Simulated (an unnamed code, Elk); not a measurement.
# What spin–orbit coupling does to the bands of Y

```yaml
crystal:
  lattice:
    - [0.00000, 2.48500, 2.48500]
    - [2.48500, 0.00000, 2.48500]
    - [2.48500, 2.48500, 0.00000]
  atoms:
    - { symbol: Y, position: [0.00000, 0.00000, 0.00000] }
```

The cell is COD entry 1534898, as deposited and not checked against the literature; nothing was relaxed.

All numbers are computed: DFT, PBE, all-electron APW+lo, Dirac cores, scalar-relativistic bands (Elk 11.2.3 with local patches); DFT, PBE, all-electron APW+lo, Dirac cores, scalar-relativistic bands with second-variational spin-orbit coupling (Elk 11.2.3 with local patches).

The runs use a Γ-centred 11×11×11 k mesh, Fermi–Dirac smearing of 0.0272 eV, R·Kmax = 8 on the mean sphere radius, lmax = 10, no spin polarisation; the unnamed code's LAPW agrees with Elk's plain run of this crystal in finding no gap (where the two part, Elk's levels and gaps are left out).

Levels between -6 and 4 eV, each run counted from its own valence-band top where it has a gap, else its Fermi level. Scalar levels are listed once for both spins; with the coupling every spinor state is counted. Levels near the edges of the range can cross them.

Q: At Γ (0.000, 0.000, 0.000) the scalar-relativistic levels are -4.81, 1.84 (×3). What are they with spin–orbit coupling?

A: -4.81 (×2), 1.82 (×4), 1.88 (×2).

Q: At L (0.500, 0.500, 0.500) the scalar-relativistic levels are -2.04, 0.78, 1.66 (×2). What are they with spin–orbit coupling?

A: -2.04 (×2), 0.78 (×2), 1.63 (×2), 1.69 (×2).

Wall times: unnamed code, 5 s on one thread (processor not recorded). The unnamed code was a development build.
